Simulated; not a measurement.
CaGaSnH, a database entry at a rescaled volume

```
H Sn Ga Ca
1.0
     2.21982    3.84484    0.00000
    -2.21982    3.84484    0.00000
     0.00000    0.00000    5.02958
H Sn Ga Ca
1 1 1 1
Cartesian
  0.0002 5.1263 4.8485
  -0.0002 2.5634 2.2457
  0.0002 5.1263 3.1002
  0.0000 0.0000 0.0000
```

The numbers come from plane-wave PAW DFT: r2SCAN, no spin polarisation, 500 eV, 9×9×7 Γ-centred k points, fermi-dirac occupations (width 0.1 eV). Nothing was relaxed.

Question: What do density and ELF say about some of the short contacts?

Answer: H–Ga at 1.75 Å: least valence density 0.54 e/Å³ and ELF 0.45 there. Ca–H at 2.57 Å: least valence density 0.10 e/Å³ and ELF 0.07 there, a closed-shell (ionic or weak) contact. Sn–Ga at 2.70 Å: least valence density 0.35 e/Å³ and ELF 0.63 there. Both are smooth PAW fields, read partly inside the augmentation spheres.

Question: What does the stress say?

Answer: The pressure is -2.9 GPa (compression positive), so with the atoms held at these fractions the cell would first shrink.

Question: Metal or insulator? Give the gap.

Answer: The gap is 0.46 eV, indirect (the least direct gap found is 0.93 eV).

Question: Where is the largest force?

Answer: The largest is on H1: 0.28 eV/Å, components (0.00, 0.00, -0.28). It makes 0° with the line to a nearest neighbour, Ga3 at 1.75 Å, pointing towards it.

Origin: a database entry at a rescaled volume. Caveats: no spin-orbit coupling, which can shift this gap by tenths of an eV.

Timing: the run behind this (4 atoms in its input) needed 47 s (wall time) on one thread (processor not recorded). The program was a development build.
